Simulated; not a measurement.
The cell is a 3-atom cell of CdBr₂ started from a crystallographic database; cell and atoms were relaxed with r2SCAN+rVV10. It is trigonal, R-3m (No. 166); a = 3.981 Å, c = 18.848 Å in the conventional setting, 28.75 Å³ an atom. Cd is surrounded by 6 Br at 2.78 Å; Br is surrounded by 3 Cd at 2.78 Å.

```
Cd Br
1.0
     1.99054    1.14924    6.28279
    -1.99054    1.14924    6.28279
     0.00000   -2.29848    6.28279
Cd Br
1 2
Direct
  0.00000 0.00000 0.00000
  0.25025 0.25025 0.25025
  0.74975 0.74975 0.74975
```

4 runs of the program on this cell differ in the functional (and in the settings that go with it). Levels are in eV from each run's valence top; v1 is the last filled band, c1 the first empty one.

Run A, mean stress +1.1 GPa (compression positive):

| point | v5 | v3 | v1 | c1 | c2 | c3 |
| --- | --- | --- | --- | --- | --- | --- |
| Γ | -0.47 | -0.20 | -0.19 | 4.63 | 7.12 | 9.95 |
| T | -1.58 | -0.62 | -0.05 | 5.98 | 7.16 | 10.23 |
| H₂ | -2.75 | -1.94 | -0.50 | 6.27 | 8.79 | 9.52 |
| L | -2.97 | -1.45 | -0.42 | 6.00 | 8.29 | 10.06 |

Run B, mean stress +2.3 GPa (compression positive):

| point | v5 | v3 | v1 | c1 | c2 | c3 |
| --- | --- | --- | --- | --- | --- | --- |
| Γ | -0.47 | -0.21 | -0.18 | 2.81 | 5.33 | 7.98 |
| T | -1.48 | -0.61 | -0.05 | 4.08 | 5.36 | 8.22 |
| H₂ | -2.54 | -1.82 | -0.46 | 4.31 | 6.93 | 7.58 |
| L | -2.76 | -1.36 | -0.39 | 4.07 | 6.44 | 8.11 |

Run C, mean stress -2.3 GPa (compression positive):

| point | v5 | v3 | v1 | c1 | c2 | c3 |
| --- | --- | --- | --- | --- | --- | --- |
| Γ | -0.48 | -0.21 | -0.18 | 2.49 | 5.05 | 7.78 |
| T | -1.55 | -0.62 | -0.05 | 3.85 | 5.05 | 8.02 |
| H₂ | -2.60 | -1.87 | -0.47 | 4.10 | 6.68 | 7.37 |
| L | -2.84 | -1.39 | -0.40 | 3.85 | 6.18 | 7.89 |

Run D, mean stress +1.1 GPa (compression positive):

| point | v5 | v3 | v1 | c1 | c2 | c3 |
| --- | --- | --- | --- | --- | --- | --- |
| Γ | -0.47 | -0.20 | -0.19 | 4.01 | 6.48 | 9.29 |
| T | -1.56 | -0.62 | -0.05 | 5.33 | 6.53 | 9.56 |
| H₂ | -2.72 | -1.92 | -0.49 | 5.61 | 8.13 | 8.85 |
| L | -2.94 | -1.43 | -0.42 | 5.34 | 7.64 | 9.40 |

Question: Match the runs to LDA, PBE, HSE06, DDH-PBE0.

Answer: A is DDH-PBE0, B is PBE, C is LDA, D is HSE06. In order of the gap: LDA 2.49, PBE 2.81, HSE06 4.01, DDH-PBE0 4.63 eV.

(Simulation; spin polarisation is off.)

Spin-orbit coupling is left out.

The stress of a hybrid is loosely converged in these runs.

Cost: 7 timed runs behind this (inputs of 3 atoms) took 1.8 s to 2.2 min of wall time each (median 23 s), on 2 threads of Intel Xeon 6975P-C (Granite Rapids). Of these: LDA single point, 1.8 s; PBE band structure, 2.2 s; r2SCAN+rVV10 relaxation, 23 s; HSE06 single point, 2 min. Launch command: `dft run input.yaml --threads 2 --pin off --max-ram 2211MiB --backend cpu --events-out ev --progress --plain --runs-dir out`. Each time covers all that its run computed. The hosts were shared, so the times are rough. The program was a development build.
